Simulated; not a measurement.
## Charge transition levels of the H interstitial in AlAs, term by term

All numbers below come from an electronic-structure code, DFT PBE, scalar-relativistic, plane waves, PAW. (420 eV cutoff, 2×2×2 k-mesh, shifted by half a step, Gaussian smearing of 0.01 eV, collinear spin in charge 0 alone)

Host crystal, relaxed:

```cif
data_structure
_symmetry_space_group_name_H-M 'P 1'
_symmetry_Int_Tables_number 1
_cell_length_a 4.0417
_cell_length_b 4.0417
_cell_length_c 6.6412
_cell_angle_alpha 90.000
_cell_angle_beta 90.000
_cell_angle_gamma 120.000
_cell_volume 93.95
loop_
_atom_site_label
_atom_site_type_symbol
_atom_site_fract_x
_atom_site_fract_y
_atom_site_fract_z
_atom_site_occupancy
Al1 Al 0.33333 0.66667 0.00070 1
Al2 Al 0.66667 0.33333 0.50070 1
As1 As 0.33333 0.66667 0.37530 1
As2 As 0.66667 0.33333 0.87530 1
```

The H interstitial was set at (0.000, 0.000, 0.429) of the host cell, in a supercell of 36 sites (846 Å³), relaxed at fixed cell in each charge q, from a start with the atoms near it displaced at random. In charges +1, 0, -1 some atom moved by up to 1.9 Å, so the relaxed defect can differ in kind from the start: near the site, 3 As at 2.36 Å, 3 Al at 2.38 Å became 1 As at 1.56 Å, 1 Al at 1.85 Å (charge +1); 1 Al at 1.97 Å, 1 Al at 2.07 Å, 1 As at 2.29 Å, 1 Al at 2.95 Å, 2 As at 2.95 Å, 2 As at 2.99 Å (charge 0); 2 Al at 1.84 Å, 1 Al at 2.70 Å, 1 As at 2.81 Å, 2 As at 2.91 Å, 2 As at 2.94 Å (charge -1). The host's Kohn–Sham gap is 1.70 eV and its static dielectric constant 11.5 (mean). For each charge: the supercell's free energy over the neutral one with q electrons exchanged at the valence band top, F(q) − F(0) + qE_v; the image-charge term; and the term that aligns the potential far from the defect with the host's.

```tsv
q	F(q) − F(0) + qE_v (eV)	image charge (eV)	alignment (eV)
+1	-1.250	0.189	-0.001
0	0.000	0.000	0.000
-1	-0.106	0.189	-0.066
```

Task: Add the terms and find the levels between neighbouring charges, ε(q/q′) = [A(q′) − A(q)]/(q − q′), with and without the two corrections.

Result: A(q): -1.063 eV for +1, 0.000 eV for 0, 0.017 eV for -1.
| level | corrected (eV over E_v) | uncorrected (eV) |
| --- | --- | --- |
| (+1/0) | 1.06 | 1.25 |
| (0/-1) | 0.02 | -0.11 |

As a check, a point charge in a simple cubic cell of this volume has q²αe²/(2εL) = 0.188 q² eV (e² = 14.40 eV Å, α = 2.837, L = 9.46 Å); the shape of the real cell and the anisotropy of ε can change it somewhat. The term grows as q², so it pushes donor levels down and acceptor levels up.

Task: Which of these charges is lowest with the Fermi level at the valence band top, at mid-gap and at the conduction band bottom?

Result: The line A(q) + qE_F that lies lowest gives the charge: +1 at E_F = 0.00 eV, -1 at E_F = 0.85 eV, -1 at E_F = 1.70 eV. The level (+1/0) lies above (0/-1), so charge 0 is never the lowest: a negative-U pattern, with a direct (+1/-1) level at 0.54 eV. Charges beyond those computed could lie lower near the band edges.

Task: The neutral defect forms at 1.85 eV with atoms taken from and returned to the elements. What are the formation energies at those three Fermi levels, and what share of sites would hold the defect at 1200 K with E_F at mid-gap, if the host still stood at that temperature?

Result: E_f = E_f(0) + A(q) + qE_F = 0.79, 1.02, 0.17 eV. In the dilute limit the share is exp(−E_f/k_BT) = exp(−1.019/0.1034) = 5.2×10⁻⁵, leaving out degeneracy and vibrational entropy. This is the H-rich limit; a poorer supply of H, or a competing compound of it, raises E_f. The small cell and the narrow Kohn–Sham gap leave errors of tenths of an eV or more, which change the share by orders of magnitude.

This wurtzite form isn't the usual stable structure of the compound.

Cost: 7 of the runs behind this took 1.9 s to 10 min of wall time each (median 16 s), on 1 to 4 threads of Arm Neoverse V2 or Intel Xeon 6975P-C (Granite Rapids), where recorded. Among them: PBE single point (36 atoms), 5.8 s on 4 threads; PBE relaxation (3 runs, 37 atoms), 4.2 to 10 min each on 4 threads. Launch command of the longest: `dft run input.yaml --threads 4 --pin off --max-ram 10240MiB --backend cpu --events-out ev --progress --plain --runs-dir out`. This isn't a like-for-like benchmark. Some machines were shared, so the times are rough. The program was a development build.
